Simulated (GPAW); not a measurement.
# LaSe (Fm-3m) in GPAW: a series of runs

Runs on LaSe. Level: PBE. Tasks: single point.

Everything below comes from runs of GPAW 26.7.0. Logs are shortened: lines on timing, memory, paths and dates and some standing lists are left out, and cuts for length are marked. The log counts tension as positive stress, the text compression.

**1. Starting point**

It takes space group Fm-3m (No. 225, cubic). The conventional cell has a = 6.060 Å, b = 6.060 Å, c = 6.060 Å, α = 90.00°, β = 90.00°, γ = 90.00°. La (site symmetry m-3m) has 6 Se at 3.03 Å as nearest neighbours. Around Se (site symmetry m-3m) lie 6 La at 3.03 Å.

**2. Single point, PBE**

File run.py:

```python
from ase import Atoms
from ase.dft.bandgap import bandgap
from ase.io import write
from ase.units import Bohr, GPa
from gpaw import GPAW, PW
from gpaw.elf import elf_from_dft_calculation

atoms = Atoms(['La', 'Se'],
              cell=[[0.0, 3.03, 3.03],
                    [3.03, 0.0, 3.03],
                    [3.03, 3.03, 0.0]],
              scaled_positions=[[0.0, 0.0, 0.0],
                                [0.5, 0.5, 0.5]],
              pbc=True)

calc = GPAW(mode=PW(800),
            xc='PBE',
            kpts={'size': (8, 8, 8), 'gamma': True},
            occupations={'name': 'methfessel-paxton', 'order': 0, 'width': 0.016},
            nbands=21,
            convergence={'density': 1e-05, 'energy': 1e-05},
            maxiter=150,
            txt='gpaw.txt')
atoms.calc = calc
energy = atoms.get_potential_energy()
forces = atoms.get_forces()
stress = atoms.get_stress()
calc.write('gs.gpw')
write('result.traj', atoms)
print(f'Energy: {energy:.6f} eV')
print('Forces (eV/A):')
print(forces.round(4))
print('Stress (GPa):', (stress / GPa).round(3))
print('Fermi level:', round(calc.get_fermi_level(), 4), 'eV')
print(f'Gap: {bandgap(calc)[0]:.4f} eV, direct: {bandgap(calc, direct=True)[0]:.4f} eV')

# fields on the real-space grid
write('density.cube', atoms, data=calc.get_pseudo_density() * Bohr**3)
write('potential.cube', atoms, data=calc.get_electrostatic_potential())
write('elf.cube', atoms, data=elf_from_dft_calculation(calc).data)
```

Potentials or basis: GPAW PAW data sets (gpaw-data 1.2.1), pw.

Launch:

```bash
> OMP_NUM_THREADS=1 python run.py
```

gpaw.txt:

```text
__  _  _
 | _ |_)|_||  |
 |__||  | ||/\| - 26.7.0

Input parameters:
  mode=PW(ecut=800.0),
  convergence={'density': 1e-05, 'energy': 1e-05},
  kpts=MonkhorstPack(size=(8, 8, 8), gamma=True),
  maxiter=150,
  nbands=21,
  occupations=Occupations(name='methfessel-paxton', order=0, width=0.016),
  xc=XC(name='PBE')

Diagonalizing LCAO Hamiltonian
Converting LCAO to pw mode

                Se

       La

Atoms  # Å, Bohr magnetons
|   | symbol |        x |        y |        z |    initial magnetic moments |
|---|--------|----------|----------|----------|-----------------------------|
| 0 |     La | 0.000000 | 0.000000 | 0.000000 | ( 0.0000,  0.0000,  0.0000) |
| 1 |     Se | 3.030000 | 3.030000 | 3.030000 | ( 0.0000,  0.0000,  0.0000) |

Unit cell  # Å
| periodic |        x |        y |        z |  lengths |    angles |
|----------|----------|----------|----------|----------|-----------|
|      yes | 0.000000 | 3.030000 | 3.030000 | 4.285067 | 60.000000 |
|      yes | 3.030000 | 0.000000 | 3.030000 | 4.285067 | 60.000000 |
|      yes | 3.030000 | 3.030000 | 0.000000 | 4.285067 | 60.000000 |

Number of symmetries: 48
Symmetry operations  # r_c * U_cc + t_c -> r_c
|    | kind |            matrix            |
|----|------|------------------------------|
|  0 |  σ   |  1, 0, 0,  1, 0,-1,  1,-1, 0 |
|  1 |  C2  |  1, 0, 0,  1,-1, 0,  1, 0,-1 |
|  2 |  E   |  1, 0, 0,  0, 1, 0,  0, 0, 1 |
|  3 |  σ   |  1, 0, 0,  0, 0, 1,  0, 1, 0 |
|  4 |  C4  |  1, 0,-1,  1, 0, 0,  1,-1, 0 |
|  5 |  S6  |  1, 0,-1,  1,-1, 0,  1, 0, 0 |
|  6 |  σ   |  1, 0,-1,  0, 1,-1,  0, 0,-1 |
|  7 |  C3  |  1, 0,-1,  0, 0,-1,  0, 1,-1 |
|  8 |  S6  |  1,-1, 0,  1, 0, 0,  1, 0,-1 |
|  9 |  C4  |  1,-1, 0,  1, 0,-1,  1, 0, 0 |
| 10 |  C3  |  1,-1, 0,  0,-1, 1,  0,-1, 0 |
| 11 |  σ   |  1,-1, 0,  0,-1, 0,  0,-1, 1 |
| 12 |  σ   |  0, 1, 0,  1, 0, 0,  0, 0, 1 |
| 13 |  C4  |  0, 1, 0,  0, 1,-1, -1, 1, 0 |
| 14 |  C3  |  0, 1, 0,  0, 0, 1,  1, 0, 0 |
| 15 |  S6  |  0, 1, 0, -1, 1, 0,  0, 1,-1 |
| 16 |  C2  |  0, 1,-1,  1, 0,-1,  0, 0,-1 |
| 17 |  σ   |  0, 1,-1,  0, 1, 0, -1, 1, 0 |
| 18 |  S4  |  0, 1,-1,  0, 0,-1,  1, 0,-1 |
| 19 |  C4  |  0, 1,-1, -1, 1, 0,  0, 1, 0 |
| 20 |  C3  |  0, 0, 1,  1, 0, 0,  0, 1, 0 |
| 21 |  σ   |  0, 0, 1,  0, 1, 0,  1, 0, 0 |
| 22 |  S6  |  0, 0, 1,  0,-1, 1, -1, 0, 1 |
| 23 |  C4  |  0, 0, 1, -1, 0, 1,  0,-1, 1 |
| 24 |  S4  |  0, 0,-1,  1, 0,-1,  0, 1,-1 |
| 25 |  C3  |  0, 0,-1,  0, 1,-1,  1, 0,-1 |
| 26 |  C2  |  0, 0,-1,  0,-1, 0, -1, 0, 0 |
| 27 |  S6  |  0, 0,-1, -1, 0, 0,  0,-1, 0 |
| 28 |  S4  |  0,-1, 1,  1,-1, 0,  0,-1, 0 |
| 29 |  C4  |  0,-1, 1,  0, 0, 1, -1, 0, 1 |
| 30 |  C2  |  0,-1, 1,  0,-1, 0,  1,-1, 0 |
| 31 |  σ   |  0,-1, 1, -1, 0, 1,  0, 0, 1 |
| 32 |  C3  |  0,-1, 0,  1,-1, 0,  0,-1, 1 |
| 33 |  S6  |  0,-1, 0,  0, 0,-1, -1, 0, 0 |
| 34 |  S4  |  0,-1, 0,  0,-1, 1,  1,-1, 0 |
| 35 |  C2  |  0,-1, 0, -1, 0, 0,  0, 0,-1 |
| 36 |  C2  | -1, 1, 0,  0, 1, 0,  0, 1,-1 |
| 37 |  S6  | -1, 1, 0,  0, 1,-1,  0, 1, 0 |
| 38 |  S4  | -1, 1, 0, -1, 0, 1, -1, 0, 0 |
| 39 |  C3  | -1, 1, 0, -1, 0, 0, -1, 0, 1 |
| 40 |  S6  | -1, 0, 1,  0, 0, 1,  0,-1, 1 |
| 41 |  C2  | -1, 0, 1,  0,-1, 1,  0, 0, 1 |
| 42 |  C3  | -1, 0, 1, -1, 1, 0, -1, 0, 0 |
| 43 |  S4  | -1, 0, 1, -1, 0, 0, -1, 1, 0 |
| 44 |  C2  | -1, 0, 0,  0, 0,-1,  0,-1, 0 |
| 45 |  i   | -1, 0, 0,  0,-1, 0,  0, 0,-1 |
| 46 |  σ   | -1, 0, 0, -1, 1, 0, -1, 0, 1 |
| 47 |  C2  | -1, 0, 0, -1, 0, 1, -1, 1, 0 |

BZ-sampling:
  Number of BZ points: 512
  Number of IBZ points: 29

  Monkhorst-Pack size: [8, 8, 8]
  Monkhorst-Pack shift: [0.0625, 0.0625, 0.0625]

K-points  # in reciprocal-cell coordinates
|     |                                coordinates |     weight |
|-----|--------------------------------------------|------------|
|   0 | (  0.00000000,   0.00000000,   0.00000000) | 0.00195312 |
|   1 | (  0.12500000,   0.12500000,   0.00000000) | 0.01171875 |
|   2 | (  0.12500000,   0.12500000,   0.12500000) | 0.01562500 |
|   3 | (  0.25000000,   0.12500000,   0.12500000) | 0.02343750 |
|   4 | (  0.25000000,   0.25000000,   0.00000000) | 0.01171875 |
|   5 | (  0.25000000,   0.25000000,   0.12500000) | 0.04687500 |
|   6 | (  0.25000000,   0.25000000,   0.25000000) | 0.01562500 |
|   7 | (  0.37500000,   0.25000000,  -0.37500000) | 0.04687500 |
|   8 | (  0.37500000,   0.25000000,   0.12500000) | 0.04687500 |
|   9 | (  0.37500000,   0.25000000,   0.25000000) | 0.04687500 |
| ... |                                            |            |
|  28 | (  0.50000000,   0.50000000,   0.50000000) | 0.00781250 |

Plane wave coefficients: 2884
Cutoff: 800.0 eV

Spin-components: 1 (collinear spins)
Bands:           21
Projectors:      13
Spin-degeneracy: 2
Datatype:        complex128

Parallelization:
  kpt:    1
  domain: 1
  band:   1

Density:
  Valence electrons: 17.0
  Components: 1
  Grid points: [28 28 28]
  Charge: 0.0  # |e|

Potential:
  Grid points: [28 28 28]

species:
  La:
    name:    Lanthanum
    Z:       57.0
    valence: 11
    core:    46
    charge:  0.0  # [|e|]
    compensation charges:
      type: gauss
      rc: 0.35  # [Å]
      lmax: 2
    cutoffs:
      filter: 1.17  # [Å]
      core: 2.19  # [Å]
    projectors
    | kind |    occ | energy [eV] | rcut [Å] |
    |------|--------|-------------|----------|
    |   5s |  2.000 |     -38.923 |    1.164 |
    |   6s |  2.000 |      -3.679 |    1.164 |
    |   5p |  6.000 |     -22.400 |    1.164 |
    |   6p |  0.000 |      -1.352 |    1.164 |
    |   5d |  1.000 |      -3.090 |    1.164 |
    |   4f |  0.000 |      -4.340 |    1.164 |
    |    d |        |      24.122 |    1.164 |
    |    f |        |      22.872 |    1.164 |

    Using partial waves for La as LCAO basis

  Se:
    name:    Selenium
    Z:       34.0
    valence: 6
    core:    28
    charge:  0.0  # [|e|]
    compensation charges:
      type: gauss
      rc: 0.27  # [Å]
      lmax: 2
    cutoffs:
      filter: 1.77  # [Å]
      core: 2.67  # [Å]
    projectors
    | kind |    occ | energy [eV] | rcut [Å] |
    |------|--------|-------------|----------|
    |   4s |  2.000 |     -17.277 |    0.847 |
    |   4p |  4.000 |      -6.512 |    1.005 |
    |    s |        |       9.935 |    0.847 |
    |    p |        |      20.699 |    1.005 |
    |    d |        |       0.000 |    0.847 |

    Using partial waves for Se as LCAO basis

Reference energy: -297216.654852  # eV

eigensolver:
  PPCG
  Converge bands: occupied
  niter=2

density mixing:
  MSR1-Mixer
  Pratt-step length: 0.05
  Maximum mixing coefficient: 0.75
  Old densities: 10
  SVD Regularization: 0.005
  Good broyden scale: 1.0
  Trust region scale: 1.0
  Backstep threshold: 4.0
  History deletion threshold: 6.0
  Fourier metric: weight=20.0, sigma=0.015

occupation numbers:
  Methfessel-Paxton:
    width: 0.0160  # eV
    order: 0

poisson solver:
  ecut: 6400.0  # eV

xc functional:
  name: PBE with 2 nearest neighbor stencil

convergence criteria:
- Maximum integral of absolute [dens]ity change: 1e-05 electrons / valence electron
- Maximum [total energy] change in last 3 cyles: 1e-05 eV / valence electron
- Maximum integral of absolute [eigenst]ate change: 4e-08 eV^2 / valence electron
maximum number of iterations: 150

SCF iterations
|iter     | |      energy | eigst |  dens |
|---------|-|-------------|-------|-------|
|iter:   1| |  -12.227216 | -0.44 |       |
|iter:   2| |  -12.216067 | -2.61 | -1.32 |
|iter:   3| |  -12.191317 | -1.88 | -1.35 |
|iter:   4| |  -12.192334 | -3.07 | -1.93 |
|iter:   5| |  -12.192038 | -3.71 | -2.25 |
|iter:   6| |  -12.192075 | -4.96 | -3.02 |
|iter:   7| |  -12.192076c| -6.69 | -3.65 |
|iter:   8| |  -12.192076c| -7.69c| -4.56 |
|iter:   9| |  -12.192076c| -8.03c| -4.99 |
|iter:  10| |  -12.192076c| -8.60c| -6.00c|

Converged in 10 steps
Energy contributions relative to reference atoms: (reference = -297216.654852)

Energy contributions:
  Kinetic:          24.401035
  Coulomb:         -21.237723
  Zero:             -0.597565
  External:          0.000000
  Xc:              -14.757670
  Entropy:          -0.000305
  Spinorbit:         0.000000
  ----------------------------
  Free energy:     -12.192228
  Extrapolated:    -12.192076

dipole moment: (-38.667995, -38.667995, -38.667995)  # |e|*Ang

Fermi level: 10.159
Eigenvalues  # (at kpt = [0.000, 0.000, 0.000])
| band index |      eig [eV] | occ [0-2] |
|------------|---------------|-----------|
|          0 |       -23.127 |     2.000 |
|          1 |        -6.712 |     2.000 |
|          2 |        -6.712 |     2.000 |
|          3 |        -6.712 |     2.000 |
|          4 |        -3.992 |     2.000 |
|          5 |         7.203 |     2.000 |
|          6 |         7.203 |     2.000 |
|          7 |         7.203 |     2.000 |
|          8 |        10.264 |     0.000 |
|          9 |        10.264 |     0.000 |
|         10 |        10.264 |     0.000 |
|         11 |        11.155 |     0.000 |
|         12 |        11.155 |     0.000 |
|         13 |        11.279 |     0.000 |
|         14 |        11.366 |     0.000 |
|         15 |        11.962 |     0.000 |
|        ... |               |           |
|         20 |        12.410 |     0.000 |

No gap
No difference between direct/indirect transitions

Forces  # eV/Ang
|        x |        y |        z |
|----------|----------|----------|
|  0.00000 |  0.00000 | -0.00000 |  # La   0
| -0.00000 | -0.00000 | -0.00000 |  # Se   1

Stress tensor  # eV/Ang^3
|         x |         y |         z |
|-----------|-----------|-----------|
| -0.010875 |  0.000000 |  0.000000 |
|  0.000000 | -0.010875 |  0.000000 |
|  0.000000 |  0.000000 | -0.010875 |

# Writing to gs.gpw (mode='')
```

It took 35 s on 1 thread of Arm Neoverse V1, shared host; peak memory 0.22 GiB.

What came out:

| Item | Value |
| --- | --- |
| Free energy | -12.1922 eV |
| Pressure | 1.7 GPa |
| Band gap on the k mesh | none (metal or under the smearing width) |

Levels at points of the mesh, in eV from the Fermi level:
```tsv
k point	band 6	band 7	band 8	band 9	band 10	band 11
(0.00, 0.00, 0.00)	-2.96	-2.96	-2.96	0.11	0.11	0.11
(0.50, 0.50, 0.00)	-3.74	-3.14	-3.14	-1.79	1.50	1.50
(0.50, 0.50, 0.50)	-5.64	-4.49	-4.49	0.98	1.36	1.36
```

Caveat: one-centre terms of the f shell are cut off. Spin-orbit coupling is left out, which matters for the levels of La.

**3. Single point, PBE**

File run.py:

```python
from ase.dft.bandgap import bandgap
from ase.io import read, write
from ase.units import GPa
from gpaw import GPAW, PW

atoms = read('LaSe.xyz')

calc = GPAW(mode=PW(800),
            xc='PBE',
            kpts={'size': (8, 8, 8), 'gamma': True},
            occupations={'name': 'methfessel-paxton', 'order': 0, 'width': 0.017},
            nbands=21,
            convergence={'density': 1e-05, 'energy': 1e-05},
            maxiter=150,
            txt='gpaw.txt')
atoms.calc = calc
energy = atoms.get_potential_energy()
forces = atoms.get_forces()
stress = atoms.get_stress()
calc.write('gs.gpw')
write('result.traj', atoms)
print(f'Energy: {energy:.6f} eV')
print('Forces (eV/A):')
print(forces.round(4))
print('Stress (GPa):', (stress / GPa).round(3))
print('Fermi level:', round(calc.get_fermi_level(), 4), 'eV')
print(f'Gap: {bandgap(calc)[0]:.4f} eV, direct: {bandgap(calc, direct=True)[0]:.4f} eV')
```

File LaSe.xyz:

```xyz
2
Lattice="0.0000000000 3.0300000000 3.0300000000 3.0300000000 0.0000000000 3.0300000000 3.0300000000 3.0300000000 0.0000000000" Properties=species:S:1:pos:R:3 pbc="T T T"
La     0.0000000000      0.0000000000      0.0000000000
Se     3.0300000000      3.0300000000      3.0300000000
```

Potentials or basis: GPAW PAW data sets (gpaw-data 1.2.1), pw.

Launch:

```bash
> OMP_NUM_THREADS=1 python run.py
```

Wall time 35 s (1 thread of Arm Neoverse V1, shared host); peak memory 0.22 GiB.

The run converged. Its results:

| Property | Result |
| --- | --- |
| Free energy | -12.1922 eV |
| Pressure | 1.7 GPa |
| Band gap on the k mesh | none (metal or under the smearing width) |

Levels at points of the mesh, in eV from the Fermi level:
| k point | band 6 | band 7 | band 8 | band 9 | band 10 | band 11 |
| --- | --- | --- | --- | --- | --- | --- |
| (0.00, 0.00, 0.00) | -2.96 | -2.96 | -2.96 | 0.10 | 0.10 | 0.10 |
| (0.50, 0.50, 0.00) | -3.74 | -3.14 | -3.14 | -1.79 | 1.50 | 1.50 |
| (0.50, 0.50, 0.50) | -5.64 | -4.49 | -4.49 | 0.98 | 1.36 | 1.36 |

Caveat: one-centre terms of the f shell are cut off. The run has no spin-orbit coupling, so splittings on La are missing.
